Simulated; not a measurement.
Crystal: GdIn3.

```
CELL_PARAMETERS angstrom
4.63934 0.00000 0.00000
0.00000 4.63934 0.00000
0.00000 0.00000 4.63934
ATOMIC_POSITIONS crystal
Gd 0.00000 0.00000 0.00000
In 0.50000 0.50000 0.00000
In 0.00000 0.50000 0.50000
In 0.50000 0.00000 0.50000
```

The cell comes from a database or a generator and needn't be the stable form of this composition.

Base run:

```yaml
Program: an electronic-structure code
Functional: PBE
Potentials_or_basis: built-in PAW
Cutoff: "420 eV (not typed: the program's choice for these potentials)"
k_mesh: 6 × 6 × 6
Occupations: fermi-dirac, width 0.05 eV
Spin: no spin polarisation
```

Its results: band gap on the k mesh none (metal or under the smearing width); pressure 0.9 GPa.

Problem. The run is repeated on the same cell with these changes: spin from no spin polarisation to collinear spin, random start. What comes out?

Solution. Band gap on the k mesh none (metal or under the smearing width); pressure 1.3 GPa; net moment -7.02 μB per cell; site moments Gd -7.00; In +0.02 μB.

Caveats: without U or exact exchange the f levels are misplaced, which can close gaps and shift moments and volumes; spin-orbit coupling is left out, which moves the levels of the heavy elements (some runs).

Run times: of two timed runs behind this (PBE single point; inputs of 4 atoms), the shorter took 3.5 s of wall time and the longer 9 s, on 2 threads of Arm Neoverse V1. Launch command: `dft run input.yaml --threads 2 --pin off --max-ram 5632MiB --backend cpu --events-out ev --progress --plain --runs-dir out`. The hosts were shared with other jobs. The program was a development build.
